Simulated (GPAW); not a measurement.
Write an ASE script for GPAW 26.7.0 that does the following.

| Property | Result |
| --- | --- |
| Task | relaxation of cell and atoms |
| Functional | BLYP |
| Dispersion | D3(BJ) |
| Potentials or basis | PAW data sets generated in the run's folder for this functional |
| Cutoff | 800 eV |
| Basis | pw |
| k mesh | 10 × 10 × 10 |
| Occupations | fermi-dirac, width 0.05 eV |
| Spin | no spin polarisation |
| Target pressure | 10 GPa |
| Eigensolver | davidson |
| Maxiter | 150 |
| Optimizer | FIRE |
| Fmax | 0.02 eV/Å |
| Max steps | 100 |
| Target pressure | 10 GPa |
| Convergence | density=1e-05 forces=0.0001 |

TaN:

```xyz
2
Lattice="0.0000 2.2113 2.2113 2.2113 0.0000 2.2113 2.2113 2.2113 0.0000" Properties=species:S:1:pos:R:3 pbc="T T T"
Ta    2.2113    2.2113    2.2113
N     0.0000    0.0000    0.0000
```

The cell comes from a database or a generator and needn't be the stable form of this composition.

These files were run (other wordings do the same):

run.py

```python
from ase import Atoms
from ase.calculators.mixing import SumCalculator
from ase.filters import FrechetCellFilter
from ase.io import write
from ase.optimize import FIRE
from ase.units import GPa
from dftd3.ase import DFTD3
from gpaw import GPAW, PW, setup_paths

setup_paths.insert(0, '.')

atoms = Atoms(['Ta', 'N'],
              cell=[[0.0, 2.211323, 2.211323],
                    [2.211323, 0.0, 2.211323],
                    [2.211323, 2.211323, 0.0]],
              scaled_positions=[[0.5, 0.5, 0.5],
                                [0.0, 0.0, 0.0]],
              pbc=True)

calc = GPAW(mode=PW(800),
            xc='BLYP',
            kpts={'size': (10, 10, 10), 'gamma': True},
            occupations={'name': 'fermi-dirac', 'width': 0.05},
            nbands=19,
            convergence={'density': 1e-05, 'forces': 0.0001},
            eigensolver='davidson',
            maxiter=150,
            txt='gpaw.txt')
atoms.calc = SumCalculator([calc, DFTD3(method='blyp', damping='d3bj')])
opt = FIRE(FrechetCellFilter(atoms, scalar_pressure=10 * GPa), trajectory='relax.traj', logfile='-')
done = opt.run(fmax=0.02, steps=100)
calc.write('gs.gpw')
write('result.traj', atoms)
print('Converged:', done)
print('Cell:', atoms.cell.cellpar().round(4))
print('Volume:', round(atoms.get_volume(), 4))
print(atoms.get_scaled_positions().round(5))
```

Potentials or basis: PAW data sets generated in the run's folder for this functional, pw.

Launch:

```bash
$ gpaw-setup -f BLYP N Ta
$ OMP_NUM_THREADS=1 python run.py
```

Results of the run:

| Quantity | Value |
| --- | --- |
| Relaxed volume | 10.22 Å³/atom |
| Relaxed cell | a = 3.069 Å, b = 3.069 Å, c = 3.069 Å, α = 60.00°, β = 60.00°, γ = 60.00° |
| Space group after relaxing (to 0.05 Å) | Fm-3m (No. 225) |
| Energy change on relaxing (the enthalpy is what falls) | +1.3 meV/atom |
| Ionic steps | 18 |
| Pressure after relaxing | 9.9 GPa |
| Band gap on the k mesh | none (metal or under the smearing width) |
| Dispersion energy per atom | -1.147 eV |

Caveat: the real-space grid changes only in steps as the cell moves; pairwise dispersion overbinds metals, which lowers pressure and volume.

Wall time 5 min on 1 thread of Intel(R) Xeon(R) Platinum 8259CL CPU @ 2.50GHz (Skylake/Cascade Lake), on a shared host, peak memory 0.35 GiB.
